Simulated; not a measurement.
# Ga$_{2}$AsP: the gap against volume

Ga$_{2}$AsP, R3m, a = 3.976 Å, c = 19.494 Å. The structure is a Materials Project entry; whether it is the stable form wasn't checked. The program: PBE, PAW, 420 eV, Γ-centred 12×12×12 mesh on 4 atoms, Gaussian smearing 0.02 eV; no spin polarisation. Shape and atoms are relaxed at each volume; x = ln(V/V0) with V0 = 22.244 Å³/atom. The gap is read at the mesh points alone.

| x | gap y (eV) |
| --- | --- |
| -0.0619 | 1.140 |
| -0.0305 | 0.940 |
| 0.0000 | ? |
| 0.0296 | 0.518 |
| 0.0583 | 0.312 |

Fit a straight line to the other rows, give the volume deformation potential of the gap and its pressure coefficient, and predict the missing gap. B0 = 68.1 GPa.

Means x = -0.001125, y = 0.72750; Σ(Δx)² = 0.009032, ΣΔxΔy = -0.06244; the slope is their ratio. y = 0.7197 − 6.913 x. The slope is the deformation potential a = dE_g/d ln V = -6.91 eV, and dE_g/dP = −a/B0 = 102 meV/GPa. At x = 0.0000 the fit asked for gives 0.720 eV. The run gave 0.727 eV, so the fit is 0.007 eV too low, within twice the rms miss on the fitted rows (0.007 eV).

Spin-orbit coupling is left out; it would lift a valence top of As p states by 0.1 to 0.15 eV. Semilocal functionals give gaps under the measured ones; changes of the gap mostly carry over better.

Wall time of the runs with 4 atoms in the input, where recorded: PBE cell relaxation, 1.9 min on one thread of Arm Neoverse V1; PBE fixed-volume relaxation (4 runs), 2.8 to 3.3 min each on one thread of Intel Xeon at 2.7 GHz. This isn't a like-for-like benchmark. The hosts were shared, and the program was a development build.
